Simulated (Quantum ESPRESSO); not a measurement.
# ZnS (F-43m) in Quantum ESPRESSO: a series of runs, part 2 of 2

Quantum ESPRESSO 7.5. Earlier steps stand in the parts before.

**3. Dielectric tensor, PBE**

File pw.in:

```
&CONTROL
  calculation = 'scf'
  prefix = 'pwscf'
  outdir = './tmp'
  pseudo_dir = './pseudo'
  tprnfor = .true.
  tstress = .true.
  disk_io = 'low'
/
&SYSTEM
  ibrav = 0
  A = 3.82120505
  nat = 2
  ntyp = 2
  ecutwfc = 70
  nbnd = 20
  occupations = 'smearing'
  smearing = 'fd'
  degauss = 0.00367493
/
&ELECTRONS
  conv_thr = 4d-10
  electron_maxstep = 120
  mixing_beta = 0.5
/
ATOMIC_SPECIES
Zn    65.3800 Zn_ONCV_PBE-1.2.upf
S     32.0600 S_ONCV_PBE-1.2.upf
CELL_PARAMETERS alat
   0.0000000000    0.7071067804    0.7071067804
   0.7071067804    0.0000000000    0.7071067804
   0.7071067804    0.7071067804    0.0000000000
ATOMIC_POSITIONS alat
Zn     1.0606601705    1.0606601705    1.0606601705
S      0.0000000000    0.0000000000    0.0000000000
K_POINTS automatic
6 6 6 1 1 1
```

File scf2.in:

```
&CONTROL
  calculation = 'scf'
  prefix = 'pwscf'
  outdir = './tmp'
  pseudo_dir = './pseudo'
  tprnfor = .true.
  tstress = .true.
  disk_io = 'low'
/
&SYSTEM
  ibrav = 0
  A = 3.82120505
  nat = 2
  ntyp = 2
  ecutwfc = 70
  nbnd = 20
  occupations = 'fixed'
/
&ELECTRONS
  conv_thr = 1d-13
  electron_maxstep = 120
  mixing_beta = 0.5
  startingpot = 'file'
  startingwfc = 'file'
/
ATOMIC_SPECIES
Zn    65.3800 Zn_ONCV_PBE-1.2.upf
S     32.0600 S_ONCV_PBE-1.2.upf
CELL_PARAMETERS alat
   0.0000000000    0.7071067804    0.7071067804
   0.7071067804    0.0000000000    0.7071067804
   0.7071067804    0.7071067804    0.0000000000
ATOMIC_POSITIONS alat
Zn     1.0606601705    1.0606601705    1.0606601705
S      0.0000000000    0.0000000000    0.0000000000
K_POINTS automatic
6 6 6 1 1 1
```

File ph.in:

```
dielectric of ZnS
&INPUTPH
  prefix = 'pwscf'
  outdir = './tmp'
  tr2_ph = 1d-18
  fildyn = 'dyn'
  niter_ph = 90
  alpha_mix(1) = 0.7
  epsil = .true.
  trans = .false.
  zeu = .true.
/
0.0000000000 0.0000000000 0.0000000000
```

Potentials or basis: SG15 PBE 1.2.

Started as:

```sh
> OMP_NUM_THREADS=1 pw.x -in pw.in > pw.out
> OMP_NUM_THREADS=1 pw.x -in scf2.in > scf2.out
> OMP_NUM_THREADS=1 ph.x -in ph.in > ph.out
```

pw.out:

```text
This program is part of the open-source Quantum ESPRESSO suite
     for quantum simulation of materials; please cite
[... 9 lines left out ...]
     --------------------
     sticks:   dense  smooth     PW     G-vecs:    dense   smooth      PW
     Sum        1015    1015    313                20995    20995    3527

     Using Slab Decomposition

     bravais-lattice index     =            0
     lattice parameter (alat)  =       7.2210  a.u.
     unit-cell volume          =     266.2457 (a.u.)^3
     number of atoms/cell      =            2
     number of atomic types    =            2
     number of electrons       =        26.00
     number of Kohn-Sham states=           20
     kinetic-energy cutoff     =      70.0000  Ry
     charge density cutoff     =     280.0000  Ry
     scf convergence threshold =      4.0E-10
     mixing beta               =       0.5000
     number of iterations used =            8  plain     mixing
     Exchange-correlation= PBE
                           (   1   4   3   4   0   0   0)

     celldm(1)=   7.221031  celldm(2)=   0.000000  celldm(3)=   0.000000
     celldm(4)=   0.000000  celldm(5)=   0.000000  celldm(6)=   0.000000

     crystal axes: (cart. coord. in units of alat)
               a(1) = (   0.000000   0.707107   0.707107 )
               a(2) = (   0.707107   0.000000   0.707107 )
               a(3) = (   0.707107   0.707107   0.000000 )

     reciprocal axes: (cart. coord. in units 2 pi/alat)
               b(1) = ( -0.707107  0.707107  0.707107 )
               b(2) = (  0.707107 -0.707107  0.707107 )
               b(3) = (  0.707107  0.707107 -0.707107 )

     PseudoPot. # 1 for Zn read from file:
     Zn_ONCV_PBE-1.2.upf
     Pseudo is Norm-conserving, Zval = 20.0
     Generated using ONCVPSP code by D. R. Hamann
     Using radial grid of  602 points,  6 beta functions with:
                l(1) =   0
                l(2) =   0
                l(3) =   1
                l(4) =   1
                l(5) =   2
                l(6) =   2

     PseudoPot. # 2 for S  read from file:
     S_ONCV_PBE-1.2.upf
     Pseudo is Norm-conserving, Zval =  6.0
     Generated using ONCVPSP code by D. R. Hamann
     Using radial grid of  602 points,  4 beta functions with:
                l(1) =   0
                l(2) =   0
                l(3) =   1
                l(4) =   1

     atomic species   valence    mass     pseudopotential
     Zn               20.00    65.38000     Zn( 1.00)
     S                 6.00    32.06000     S ( 1.00)

     24 Sym. Ops. (no inversion) found

   Cartesian axes

     site n.     atom                  positions (alat units)
         1        Zn     tau(   1) = (   1.0606602   1.0606602   1.0606602  )
         2        S      tau(   2) = (   0.0000000   0.0000000   0.0000000  )

     number of k points=    28  Fermi-Dirac smearing, width (Ry)=  0.0037
                       cart. coord. in units 2pi/alat
        k(    1) = (   0.0589256   0.0589256   0.0589256), wk =   0.0185185
        k(    2) = (   0.1767767   0.1767767  -0.0589256), wk =   0.0555556
        k(    3) = (   0.2946278   0.2946278  -0.1767767), wk =   0.0555556
        k(    4) = (  -0.2946278  -0.2946278   0.4124790), wk =   0.0555556
        k(    5) = (  -0.1767767  -0.1767767   0.2946278), wk =   0.0555556
        k(    6) = (  -0.0589256  -0.0589256   0.1767767), wk =   0.0555556
[... 20 lines left out ...]
        k(   27) = (   0.2946278   0.2946278   0.2946278), wk =   0.0185185
        k(   28) = (  -0.2946278  -0.2946278   0.8838835), wk =   0.0555556

     Dense  grid:    20995 G-vectors     FFT dimensions: (  40,  40,  40)

     Initial potential from superposition of free atoms

     starting charge      25.9670, renormalised to      26.0000
     Starting wfcs are random

     Self-consistent Calculation

     iteration #  1     ecut=    70.00 Ry     beta= 0.50
     Davidson diagonalization with overlap
     ethr =  1.00E-02,  avg # of iterations = 11.5

     Threshold (ethr) on eigenvalues was too large:
     Diagonalizing with lowered threshold

     Davidson diagonalization with overlap
     ethr =  4.72E-04,  avg # of iterations =  1.8

     total energy              =    -420.86812943 Ry
     estimated scf accuracy    <       0.11814760 Ry
[... 50 lines left out ...]
     iteration #  9     ecut=    70.00 Ry     beta= 0.50
     Davidson diagonalization with overlap
     ethr =  1.21E-10,  avg # of iterations =  2.0

     End of self-consistent calculation

          k = 0.0589 0.0589 0.0589 (  2682 PWs)   bands (ev):

  -117.3732 -71.5448 -71.5448 -71.5448  -5.5745   1.1788   1.1889   1.1889
     1.6749   1.6749   6.9236   7.4422   7.4422  10.0883  13.8582  14.0559
    14.0559  18.9259  18.9259  19.8263
[... 87 lines left out ...]
  -117.3732 -71.5450 -71.5449 -71.5449  -4.4122   1.1688   1.5073   1.5150
     1.7442   1.8814   3.0430   5.1471   5.3750  11.1429  11.8525  17.9039
    18.7901  19.3304  21.1882  22.1669

          k =-0.5303 0.1768-0.0589 (  2633 PWs)   bands (ev):

  -117.3732 -71.5449 -71.5449 -71.5449  -4.5636   1.2287   1.4157   1.4878
     1.7229   1.7859   3.3821   5.1380   5.6663  11.9824  12.7586  15.5666
    17.4933  18.6961  21.5367  22.1085

          k =-0.4125 0.0589 0.0589 (  2635 PWs)   bands (ev):
[... 61 lines left out ...]
  -117.3732 -71.5450 -71.5449 -71.5448  -4.6114   1.2974   1.3429   1.6364
     1.6953   1.8849   2.5546   5.5242   6.3950  11.8713  13.8184  15.2134
    16.2648  19.6709  19.7762  21.4013

     the Fermi energy is     8.8089 ev

!    total energy              =    -420.90294293 Ry
     estimated scf accuracy    <          8.8E-11 Ry
     smearing contrib. (-TS)   =      -0.00000000 Ry
     internal energy E=F+TS    =    -420.90294293 Ry

     The total energy is F=E-TS. E is the sum of the following terms:
     one-electron contribution =    -337.93334471 Ry
     hartree contribution      =     172.63161907 Ry
     xc contribution           =     -41.00590450 Ry
     ewald contribution        =    -214.59531279 Ry

     convergence has been achieved in   9 iterations

     Forces acting on atoms (cartesian axes, Ry/au):

     atom    1 type  1   force =     0.00000000   -0.00000000    0.00000000
     atom    2 type  2   force =    -0.00000000   -0.00000000    0.00000000

     Total force =     0.000000     Total SCF correction =     0.000000

     Computing stress (Cartesian axis) and pressure

          total   stress  (Ry/bohr**3)                   (kbar)     P=       16.73
   0.00011373   0.00000000   0.00000000           16.73        0.00        0.00
   0.00000000   0.00011373   0.00000000            0.00       16.73        0.00
  -0.00000000   0.00000000   0.00011373           -0.00        0.00       16.73

=------------------------------------------------------------------------------=
   JOB DONE.
=------------------------------------------------------------------------------=
```

ph.out:

```text
This program is part of the open-source Quantum ESPRESSO suite
     for quantum simulation of materials; please cite
         "P. Giannozzi et al., J. Phys.:Condens. Matter 21 395502 (2009);
         "P. Giannozzi et al., J. Phys.:Condens. Matter 29 465901 (2017);
         "P. Giannozzi et al., J. Chem. Phys. 152 154105 (2020);
     in publications or presentations arising from this work. More details at

     IMPORTANT: XC functional enforced from input :
[... 188 lines left out ...]
      E*z (        0.00000        0.00000       -1.99896 )

     INITIALIZATION:

     DIELECTRIC CONSTANT AND EFFECTIVE CHARGES:

      Additional routines

=------------------------------------------------------------------------------=
   JOB DONE.
=------------------------------------------------------------------------------=
```

What came out:

```
Free energy                             : -5726.6763 eV
Pressure                                : 1.7 GPa
Electronic dielectric tensor (diagonal) : 5.94
Born charges (mean of the diagonal)     : Zn +2.00; S -2.00 e
```

Electronic dielectric tensor:
```
5.94 0.00 0.00
0.00 5.94 0.00
0.00 0.00 5.94
```

Born effective charge tensors (e):
atom 1, Zn
```
2.00 0.00 0.00
0.00 2.00 0.00
0.00 0.00 2.00
```
atom 2, S
```
-2.00  0.00  0.00
 0.00 -2.00  0.00
 0.00  0.00 -2.00
```

**4. Comparison with measurements**

Step 2. A measured high-frequency dielectric constant of ZnS is 5.14 (a printed reference work, monograph); the calculated 6.26 misses it by +21.7 %.

Step 3. Against the measured high-frequency dielectric constant of ZnS, 5.14 (a printed reference work, monograph), the calculated 5.94 is off by +15.6 %.
